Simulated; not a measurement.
# MnCl2 (Scacchite) (P1): convergence with k mesh

Aim: find how far k mesh must go before the results for MnCl2 (Scacchite) settle, at PBEsol+U. This setting moves, with any that are tied to it; all else stays.

Everything below comes from runs of the program. Logs are shortened: lines on timing, memory, paths and dates and some standing lists are left out, and cuts for length are marked.

### Step 1. The cell of the first run

The typed cell holds 3 atoms: a = 6.200 Å, b = 6.200 Å, c = 6.200 Å, α = 34.59°, β = 34.59°, γ = 34.59°.

The cell isn't the ideal one: atoms moved at random, drawn with an rms of 0.05 Å.

### Step 2. With k mesh 3 × 3 × 3

input.yaml

```yaml
crystal:
  lattice:
    - [1.843, 1.0640565461, 5.8233333333]
    - [-1.843, 1.0640565461, 5.8233333333]
    - [0.0, -2.1281130922, 5.8233333333]
  atoms:
    - { symbol: Mn, position: [-0.019999, -0.007217, 0.01944], spin: 4.0 }
    - { symbol: Cl, position: [0.747398, 0.750716, 0.747982] }
    - { symbol: Cl, position: [0.245666, 0.249129, 0.262687] }
hamiltonian:
  xc: pbesol
  pseudopotentials: { kind: paw }
  hubbard: { sites: [{ species: Mn, l: d, u_eff: 7.0 }] }
magnetization:
  spin_polarized: true
kpoints:
  mp_grid: { grid: [3, 3, 3] }
scf:
  occupations: { method: gaussian, width: 0.1 }
output:
  forces: true
  stress: true
  eigenvalues: true
```

Potentials or basis: built-in PAW.

The run is started by

```console
$ dft run input.yaml --threads 2 --pin off --max-ram 5632MiB --backend cpu --events-out ev --progress --plain --runs-dir out
```

What it wrote:

```text
Warning: RAYON_NUM_THREADS=2 ignored (pool sized by the plan → 2); use --threads N
basis.fft_grid_basis auto: the FFT boxes are laid along the combinations [[1, 0, -1], [0, 1, -1], [0, 0, 1]] of the cell's own vectors, 3.686, 3.686 and 6.200 Å long. The dense box has 25×25×45 points. Along the cell's own vectors, as sized, it would have 45×45×45, 3.24 times as many. basis.fft_grid_basis: typed keeps the cell's own vectors: state it where this run's energies or levels are differenced outside the engine with another run's, or held beside a run that keeps those vectors.
Mn: projections on atomic orbitals take those of the free atom [Ne] 3s2 3p6 3d5 4s2, of charge +0.00 (hamiltonian.pseudopotentials.projection_atoms); the dataset's partial waves leave at most 9.0e-7 of an orbital's norm unspanned inside its sphere
Cl: projections on atomic orbitals take those of the free atom [Ne] 3s2 3p5, of charge +0.00 (hamiltonian.pseudopotentials.projection_atoms); the dataset's partial waves leave at most 2.1e-7 of an orbital's norm unspanned inside its sphere
Engine: dft, aarch64-unknown-linux-gnu
Pseudopotentials: kind: paw
Pseudopotential: Mn, paw, valence charge 15, recommended cutoff 420 eV (normal), Mn.paw
Pseudopotential: Cl, paw, valence charge 7, recommended cutoff 420 eV (normal), Cl.paw
Functional definition: PBEsol
  exchange = pbesol_x
  correlation = pbesol_c
Crystal: 3 atoms, lattice volume = 68.519 Å³
Basis set: ecut = 420 eV, 1333 PW (Γ), FFT grids on a1−a3, a2−a3, a3, exchange–correlation on 50×50×90 points (8 copies of the dense FFT grid, shifted against one another)
Bands: 21, of which v1, the nominal top of the filled ones, is band 15 counted from 1 (14 counted from 0)
Symmetry: 1 space group operations
Space group: P1 (ITA 1), of the structure as read, at distance tolerance 4.1e-5 Å
Magnetic group: BNS 1.1 (UNI 1), of the structure as read, at distance tolerance 4.1e-5 Å
k-points: 14 of 27 (time reversal used)
Non-local potential: Mn, projectors of the file, l = 0: 3, l = 1: 2, l = 2: 3, l = 3: 1
Non-local potential: Cl, projectors of the file, l = 0: 2, l = 1: 2, l = 2: 2
PAW form: soft (Blöchl's): semilocal exchange-correlation on the pseudo side does not see the compensation charge
PAW frozen core: Mn, regenerated for the run's functional, and the local potential with it (the file was generated under x = pbe(κ = 0.804, μ = 0.2195149727645171), c = pbe(β = 0.06672455060314922))
PAW frozen core: Cl, regenerated for the run's functional, and the local potential with it (the file was generated under x = pbe(κ = 0.804, μ = 0.2195149727645171), c = pbe(β = 0.06672455060314922))
PAW one-centre angular grid: Mn, 590 points (default); XC on 64 Gauss nodes
PAW one-centre angular grid: Cl, 110 points (default); XC on 64 Gauss nodes
Initial density: superposition of atomic densities (chi_scale 0.1, normalization cell, long waves kept (reshape's long-wave potential 0.21 eV rms))
Starting moments: Σ|m| = 4 μB on 1 of 3 sites
Initial wavefunctions: pseudopotential atomic-orbital guess
Functional: x = pbesol(κ = 0.804, μ = 0.12345679012345678), c = pbesol(β = 0.046)
SCF iter   1: F=—  HF=-5996.680604 eV  |F-HF|=—  |Δ(HF+E_count)|=         —  Δρ=2.00e-1 (↑1.03e-1 ↓2.00e-1)  dr2=8.69e1  dr2_m=1.71e0  M=2.556 μB ∫|m|=2.829 μB  β_m=0.30  ethr=3.10e-3  ⟨swp⟩=5.7  Hψ=2657  notcnv=0
preconditioner: auto → Kerker (q_TF=auto, 2.364 Å⁻¹)  [metal: Δε(μ)=0.025 eV  Ē_g=10.759 eV  σ=0.100 eV  W_gap=0.14  n_scr=16 (ndim 8)  ℏωp=20.6 eV  f_vac=0.049  D(μ)=10.13/eV (n_scr^D=140)]
spin=Collinear: Kerker preconditioning applied to the charge; magnetization (m = ρ↑ − ρ↓) channel mixes plain (no charge-response kernel on spin).
SCF iter   2: F=—  HF=-5991.519662 eV  |F-HF|=—  |Δ(HF+E_count)|=    5.16e0  Δρ=6.65e-2 (↑4.16e-2 ↓6.65e-2)  dr2=1.62e0  dr2_m=1.50e0  M=5.000 μB ∫|m|=5.000 μB  β_m=1.00  ethr=3.10e-3  ⟨swp⟩=4.0  Hψ=1774  notcnv=0  defer=25
preconditioner: auto → none  [insulator: Δε(μ)=3.180 eV  Ē_g=11.480 eV  σ=0.100 eV  W_gap=1.00  n_scr=16 (ndim 8)  ℏωp=20.6 eV  f_vac=0.032  D(μ)=0.00/eV (n_scr^D=0)  ε∞_Penn≈4.2]
SCF iter   3: F=—  HF=-5991.283846 eV  |F-HF|=—  |Δ(HF+E_count)|=   2.36e-1  Δρ=1.68e-2 (↑1.33e-2 ↓1.68e-2)  dr2=2.95e-1  dr2_m=1.24e-2  M=5.000 μB ∫|m|=5.000 μB  β_m=1.00  ethr=3.10e-3  ⟨swp⟩=2.6  Hψ=1276  notcnv=0  defer=34
SCF iter   4: F=—  HF=-5991.733209 eV  |F-HF|=—  |Δ(HF+E_count)|=   4.49e-1  Δρ=8.79e-3 (↑5.09e-3 ↓8.79e-3)  dr2=7.59e-2  dr2_m=5.59e-3  M=5.000 μB ∫|m|=5.000 μB  β_m=0.30  ethr=1.02e-3  ⟨swp⟩=2.6  Hψ=1266  notcnv=0  defer=34
Mixer restart at iter 4: flushing history
spin-set hold released at iteration 4 (site moments contracting): the magnetisation degrees of freedom join the quasi-Newton model from the next iteration; the mixer history was flushed
SCF iter   5: F=—  HF=-5992.021584 eV  |F-HF|=—  |Δ(HF+E_count)|=   2.88e-1  Δρ=5.55e-3 (↑3.93e-3 ↓5.55e-3)  dr2=1.14e-2  dr2_m=8.58e-3  M=5.000 μB ∫|m|=5.000 μB  β_m=0.60  ethr=2.62e-4  ⟨swp⟩=2.0  Hψ=1020  notcnv=0  defer=34
SCF iter   6: F=—  HF=-5992.359540 eV  |F-HF|=—  |Δ(HF+E_count)|=   3.38e-1  Δρ=4.91e-3 (↑4.91e-3 ↓4.69e-3)  dr2=8.84e-2  dr2_m=3.61e-4  M=5.000 μB ∫|m|=5.001 μB  β_m=0.51  ethr=3.95e-5  ⟨swp⟩=2.6  Hψ=1253  notcnv=0  defer=34
SCF iter   7: F=—  HF=-5992.340976 eV  |F-HF|=—  |Δ(HF+E_count)|=   1.86e-2  Δρ=1.01e-3 (↑7.98e-4 ↓1.01e-3)  dr2=6.81e-4  dr2_m=4.15e-4  M=5.000 μB ∫|m|=5.001 μB  β_m=0.61  ethr=3.95e-5  ⟨swp⟩=2.8  Hψ=1177  notcnv=0  defer=34
SCF iter   8: F=—  HF=-5992.340980 eV  |F-HF|=—  |Δ(HF+E_count)|=   4.75e-6  Δρ=5.44e-4 (↑5.44e-4 ↓2.92e-4)  dr2=2.98e-4  dr2_m=7.73e-5  M=5.000 μB ∫|m|=5.001 μB  β_m=0.56  ethr=2.35e-6  ⟨swp⟩=2.0  Hψ=855  notcnv=0  defer=34
SCF iter   9: F=—  HF=-5992.340882 eV  |F-HF|=—  |Δ(HF+E_count)|=   9.85e-5  Δρ=8.77e-5 (↑8.77e-5 ↓5.54e-5)  dr2=2.73e-6  dr2_m=2.89e-6  M=5.000 μB ∫|m|=5.001 μB  β_m=0.71  ethr=1.03e-6  ⟨swp⟩=2.0  Hψ=862  notcnv=0  defer=34
SCF iter  10: F=—  HF=-5992.340884 eV  |F-HF|=—  |Δ(HF+E_count)|=   2.38e-6  Δρ=3.15e-5 (↑3.15e-5 ↓2.31e-5)  dr2=1.72e-7  dr2_m=4.26e-7  M=5.000 μB ∫|m|=5.001 μB  β_m=0.83  ethr=9.43e-9  ⟨swp⟩=2.3  Hψ=913  notcnv=0  defer=34
iter 11 met the thresholds in force, and the SCF goes on: an eigenvalue changes by 1.04 meV, over its tolerance of 0.50 meV (output.eigenvalues, Limitations)
SCF iter  11: F=-5992.340885 eV  HF=-5992.340885 eV  |F-HF|=7.62e-8  |Δ(HF+E_count)|=   3.41e-7  Δρ=7.25e-6 (↑7.25e-6 ↓3.87e-6)  dr2=9.70e-8  dr2_m=5.95e-9  M=5.000 μB ∫|m|=5.001 μB  β_m=0.72  ethr=3.45e-10  ⟨swp⟩=8.3  Hψ=3068  notcnv=0
SCF iter  12: F=-5992.340885 eV  HF=-5992.340885 eV  |F-HF|=3.43e-9  |Δ(HF+E_count)|=   2.80e-8  Δρ=2.23e-6 (↑1.86e-6 ↓2.23e-6)  dr2=6.31e-9  dr2_m=1.80e-9  M=5.000 μB ∫|m|=5.001 μB  ethr=3.35e-10  ⟨swp⟩=2.0  Hψ=1948  notcnv=0
SCF 1 converged in 12 iterations: F = -5992.340885 eV  dr2 = 6.31e-9
SCF converged after 12 iterations
an eigenvalue changed by more than its tolerance at an iteration that met the thresholds in force, so the SCF went on 1 time: the last check found none over its tolerance
Magnetization: 5.0000 μB (17.0000 up, 12.0000 down)
Absolute magnetization: 5.0014 μB (∫|ρ↑−ρ↓|, with the PAW one-centre terms)
Spin contamination: 0.0083 ħ² per cell (⟨S²⟩ above its minimum at these occupations)
Per-site moments (μB) at R_I (Å): [(4.515872462126827, 1.031703054165431), (0.03312593879522924, 1.0444461831976293), (0.035412457581196745, 1.031703054165431)]
Free energy (F): -5992.340885 eV
Harris-Foulkes:  -5992.340885 eV  (|F-HF|=3.43e-9)
Internal energy: -5992.340885 eV  (E = F + TS)
E sigma→0 (E₀):  -5992.340885 eV
Fermi energy:    5.846137 eV
--- Per-component energies (eV) ---
  E_band       = -430.394038
  E_kinetic    = 617.886890
  E_local      = -3547.014893  (includes V_loc(G=0)·N_el)
  E_nonlocal   = 313.592673
  E_hartree    = 1443.466781
  E_xc         = -320.520106
  E_vxc        = -382.106267  (∫ρ·V_xc dr)
  E_hubbard    = 0.644623  (on-site DFT+U / exact-exchange correction)
  E_vhub       = -16.827110  (the Hubbard potential's part of the band-sum identity)
  E_paw        = -2561.351512  (= ΣΔE_a)
  E_vpaw       = -302.859747  (= ΣTr[D̂ρ^β])
  E_aug_tail   = 0.000176  (compensation charges beyond the density's cutoff)
  E_ewald      = -1939.372030
  E_core_change = 0.326515  (= ΣΔE_core)
  E_smearing   = -0.000000  (= −TS)
  E_closure    = 0.000000  (closes the sum)
  Σ components = -5992.340885   (vs F -5992.340885, Δ=0.00e0)
--- Forces (eV/Å), atoms counted from 1 ---
  atom   1  Mn     0.06327359     0.20144399     0.40410181
  atom   2  Cl    -0.01879811    -0.13268671    -0.31589079
  atom   3  Cl    -0.04447586    -0.06875743    -0.08825426
  max |Σ_I F_I| component: 4.32e-5 eV/Å
--- Stress (GPa, compression-positive) ---
        1.648678       0.057346       0.077433
        0.057346       1.578656      -0.206103
        0.077433      -0.206103       0.165422
  P = ⅓ Tr σ = 1.1309 GPa (11.309 kbar)
--- Band table (eV; the first three rows and the last of 28) ---
  k-point 0 ↑: bands = ["-76.6423", "-45.5080", "-45.5025", "-45.4968", "-10.5451", "-9.6297", "-2.1606", "-2.1199", "-2.1155", "-1.4284", "-1.4236", "0.7125", "2.9440", "2.9768", "3.2713", "3.6904", "3.7075", "7.9015", "9.7501", "12.8832", "12.9292"]
  k-point 1 ↑: bands = ["-76.6421", "-45.5081", "-45.5037", "-45.5006", "-10.1248", "-9.6421", "-2.0474", "-1.9395", "-1.6619", "-1.4422", "-1.3267", "0.5870", "1.2139", "1.9110", "2.3175", "3.2956", "3.5020", "9.8047", "10.9343", "12.8383", "13.5496"]
  k-point 2 ↑: bands = ["-76.6421", "-45.5078", "-45.5063", "-45.4984", "-10.1312", "-9.6338", "-2.0559", "-1.9517", "-1.6564", "-1.4416", "-1.3242", "0.5828", "1.2385", "1.9442", "2.3029", "3.2561", "3.5155", "9.7750", "10.9506", "12.8150", "13.5521"]
  k-point 13 ↓: bands = ["-71.6084", "-40.5568", "-40.5530", "-40.5466", "-9.9046", "-9.5005", "0.3326", "0.8785", "2.1017", "2.1909", "2.5531", "2.6271", "9.1223", "9.9436", "10.0410", "10.1597", "10.2415", "10.7989", "11.6253", "13.7151", "13.8956"]
Occupation matrices written to <dir>
```

Run time: 4.2 s. Hardware: 2 threads of Arm Neoverse V2, shared host; peak memory 0.35 GiB.

Results:

```
Free energy            : -5992.3409 eV
Pressure               : 1.1 GPa
Largest force          : 0.456 eV/Å
Band gap on the k mesh : 4.11 eV, indirect (least direct gap 4.19 eV)
Net moment             : 5.00 μB per cell
Absolute moment        : 5.00 μB per cell
Site moments           : Mn +4.52; Cl +0.03, +0.04 μB
```

### Step 3. With k mesh 4 × 4 × 4

input.yaml, as its differences from that of step 2:

```diff
@@ -16,3 +16,3 @@
 kpoints:
-  mp_grid: { grid: [3, 3, 3] }
+  mp_grid: { grid: [4, 4, 4] }
 scf:
```

Potentials or basis: built-in PAW.

The run is started by

```console
$ dft run input.yaml --threads 2 --pin off --max-ram 5632MiB --backend cpu --events-out ev --progress --plain --runs-dir out
```

It took 8.8 s on 2 threads of Arm Neoverse V2, shared host; peak memory 0.44 GiB.

Results:

```yaml
Free_energy: -5992.3843 eV
Pressure: 0.9 GPa
Largest_force: 0.457 eV/Å
Band_gap_on_the_k_mesh: 4.09 eV, indirect (least direct gap 4.20 eV)
Net_moment: 5.00 μB per cell
Absolute_moment: 5.00 μB per cell
Site_moments: Mn +4.52; Cl +0.03 μB
```

### Step 4. With k mesh 5 × 5 × 5

input.yaml, as its differences from that of step 3:

```diff
@@ -16,3 +16,3 @@
 kpoints:
-  mp_grid: { grid: [4, 4, 4] }
+  mp_grid: { grid: [5, 5, 5] }
 scf:
```

The run is started by

```console
$ dft run input.yaml --threads 2 --pin off --max-ram 5632MiB --backend cpu --events-out ev --progress --plain --runs-dir out
```

Run time: 16 s. Hardware: 2 threads of Arm Neoverse V2, shared host; peak memory 0.51 GiB.

What came out:

```yaml
Free_energy: -5992.3897 eV
Pressure: 0.8 GPa
Largest_force: 0.458 eV/Å
Band_gap_on_the_k_mesh: 4.10 eV, indirect (least direct gap 4.20 eV)
Net_moment: 5.00 μB per cell
Absolute_moment: 5.00 μB per cell
Site_moments: Mn +4.52; Cl +0.03 μB
```

### Step 5. With k mesh 6 × 6 × 6

input.yaml, as its differences from that of step 4:

```diff
@@ -16,3 +16,3 @@
 kpoints:
-  mp_grid: { grid: [5, 5, 5] }
+  mp_grid: { grid: [6, 6, 6] }
 scf:
```

The run is started by

```console
$ dft run input.yaml --threads 2 --pin off --max-ram 5632MiB --backend cpu --events-out ev --progress --plain --runs-dir out
```

Wall time 27 s (2 threads of Arm Neoverse V2, shared host); peak memory 0.65 GiB.

Results:

```
Free energy            : -5992.3905 eV
Pressure               : 0.8 GPa
Largest force          : 0.458 eV/Å
Band gap on the k mesh : 4.09 eV, indirect (least direct gap 4.20 eV)
Net moment             : 5.00 μB per cell
Absolute moment        : 5.00 μB per cell
Site moments           : Mn +4.52; Cl +0.03 μB
```

### Step 6. With k mesh 8 × 8 × 8

input.yaml, as its differences from that of step 5:

```diff
@@ -16,3 +16,3 @@
 kpoints:
-  mp_grid: { grid: [6, 6, 6] }
+  mp_grid: { grid: [8, 8, 8] }
 scf:
```

Potentials or basis: built-in PAW.

The run is started by

```console
$ dft run input.yaml --threads 2 --pin off --max-ram 5632MiB --backend cpu --events-out ev --progress --plain --runs-dir out
```

Wall time 62 s (2 threads of Arm Neoverse V2, shared host); peak memory 1.1 GiB.

The run converged. Its results:

```
Free energy            : -5992.3907 eV
Pressure               : 0.8 GPa
Largest force          : 0.458 eV/Å
Band gap on the k mesh : 4.09 eV, indirect (least direct gap 4.20 eV)
Net moment             : 5.00 μB per cell
Absolute moment        : 5.00 μB per cell
Site moments           : Mn +4.52; Cl +0.03 μB
```

### Step 7. With k mesh 10 × 10 × 10

input.yaml, as its differences from that of step 6:

```diff
@@ -16,3 +16,3 @@
 kpoints:
-  mp_grid: { grid: [8, 8, 8] }
+  mp_grid: { grid: [10, 10, 10] }
 scf:
```

The run is started by

```console
$ dft run input.yaml --threads 2 --pin off --max-ram 5632MiB --backend cpu --events-out ev --progress --plain --runs-dir out
```

Run time: 2 min. Hardware: 2 threads of Arm Neoverse V2, shared host; peak memory 1.8 GiB.

The run converged. Its results:

```yaml
Free_energy: -5992.3907 eV
Pressure: 0.8 GPa
Largest_force: 0.458 eV/Å
Band_gap_on_the_k_mesh: 4.09 eV, indirect (least direct gap 4.20 eV)
Net_moment: 5.00 μB per cell
Absolute_moment: 5.00 μB per cell
Site_moments: Mn +4.52; Cl +0.03 μB
```

### Step 8. With k mesh 12 × 12 × 12

input.yaml, as its differences from that of step 7:

```diff
@@ -16,3 +16,3 @@
 kpoints:
-  mp_grid: { grid: [10, 10, 10] }
+  mp_grid: { grid: [12, 12, 12] }
 scf:
```

The run is started by

```console
$ dft run input.yaml --threads 2 --pin off --max-ram 5632MiB --backend cpu --events-out ev --progress --plain --runs-dir out
```

Wall time 3.4 min (2 threads of Arm Neoverse V2, shared host); peak memory 2.8 GiB.

Results (log left out):

```yaml
Free_energy: -5992.3907 eV
Pressure: 0.8 GPa
Largest_force: 0.458 eV/Å
Band_gap_on_the_k_mesh: 4.09 eV, indirect (least direct gap 4.20 eV)
Net_moment: 5.00 μB per cell
Absolute_moment: 5.00 μB per cell
Site_moments: Mn +4.52; Cl +0.03 μB
```

### Step 9. With k mesh 14 × 14 × 14

input.yaml, as its differences from that of step 8:

```diff
@@ -16,3 +16,3 @@
 kpoints:
-  mp_grid: { grid: [12, 12, 12] }
+  mp_grid: { grid: [14, 14, 14] }
 scf:
```

Potentials or basis: built-in PAW.

The run is started by

```console
$ dft run input.yaml --threads 2 --pin off --max-ram 5632MiB --backend cpu --events-out ev --progress --plain --runs-dir out
```

It took 5.5 min on 2 threads of Arm Neoverse V2, shared host; peak memory 4.3 GiB.

Results (log left out):

- Free energy: -5992.3907 eV
- Pressure: 0.8 GPa
- Largest force: 0.458 eV/Å
- Band gap on the k mesh: 4.09 eV, indirect (least direct gap 4.20 eV)
- Net moment: 5.00 μB per cell
- Absolute moment: 5.00 μB per cell
- Site moments: Mn +4.52; Cl +0.03 μB

### Step 10. Result

```tsv
k mesh	energy less the tightest run, at zero smearing (meV/atom)	pressure (GPa)	gap on the mesh (eV)	SCF cycles	CPU time (s)	peak memory (GiB)
3 × 3 × 3	16.60	1.13	4.112	12	7.8	0.35
4 × 4 × 4	2.12	0.88	4.092	12	16	0.44
5 × 5 × 5	0.33	0.84	4.102	12	30	0.51
6 × 6 × 6	0.06	0.84	4.092	12	51	0.65
8 × 8 × 8	0.00	0.83	4.092	12	120	1.1
10 × 10 × 10	0.00	0.83	4.092	12	230	1.8
12 × 12 × 12	0.00	0.83	4.092	12	390	2.8
14 × 14 × 14	0.00	0.83	4.092	12	620	4.3
```

Against the tightest run, the energy stays within 1 meV/atom from 5 × 5 × 5 on; the pressure stays within 0.1 GPa from 4 × 4 × 4 on; the gap on the mesh stays within 0.01 eV from 4 × 4 × 4 on. Meshes of other sizes hit other points, so gaps and Fermi surfaces needn't settle smoothly. The tightest run that finished is the yardstick and may itself not be fully converged.

Caveats: the magnetic or orbital state may not be the lowest; the cell's inner coordinates are idealised or old, which leaves forces on the atoms; a cell with one magnetic atom can't hold antiferromagnetic order, which such compounds often take; the PAW data sets come from PBE, with cores solved anew for the run's functional, which leaves a small shift of forces and pressure.
